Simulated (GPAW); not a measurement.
WSeS:

```
CELL_PARAMETERS angstrom
3.24811 0.00000 0.00000
-1.62406 2.81295 0.00000
0.00000 0.00000 13.45876
ATOMIC_POSITIONS crystal
W 0.66667 0.33333 0.74315
W 0.33333 0.66667 0.25685
Se 0.66667 0.33333 0.13072
Se 0.33333 0.66667 0.86928
S 0.33333 0.66667 0.62976
S 0.66667 0.33333 0.37024
```

The cell comes from a database or a generator and needn't be the stable form of this composition.

Base run:

- Program: GPAW 26.7.0
- Functional: PBEsol
- Potentials or basis: PAW data sets generated in the run's folder for this functional
- Cutoff: 600 eV
- Basis: pw
- k mesh: 7 × 7 × 2
- Occupations: fermi-dirac, width 0.05 eV
- Spin: no spin polarisation
- Hubbard terms: W d U = 1 eV

Its results: band gap on the k mesh 1.18 eV, indirect (least direct gap 2.12 eV); pressure -2.4 GPa; largest force 0.070 eV/Å.

Task: The run is repeated on the same cell with these changes: hubbard terms from W d U = 1 eV to W d U = 3 eV. What comes out?

Result: Band gap on the k mesh 1.23 eV, indirect (least direct gap 2.07 eV); pressure -1.7 GPa; largest force 0.052 eV/Å.

Caveats: spin-orbit coupling is left out, which moves the levels of the heavy elements; the mesh misses the band edges, which the band path finds closer together; this functional lacks dispersion, which binds the layers, so the pressure and a relaxed spacing across them are unreliable.

Cost: two timed runs behind this (PBEsol+U band structure; inputs of 6 atoms) took 4.7 min of wall time each, on one thread of Intel Xeon Platinum 8259CL (Skylake/Cascade Lake). The hosts were shared, so the times are rough.
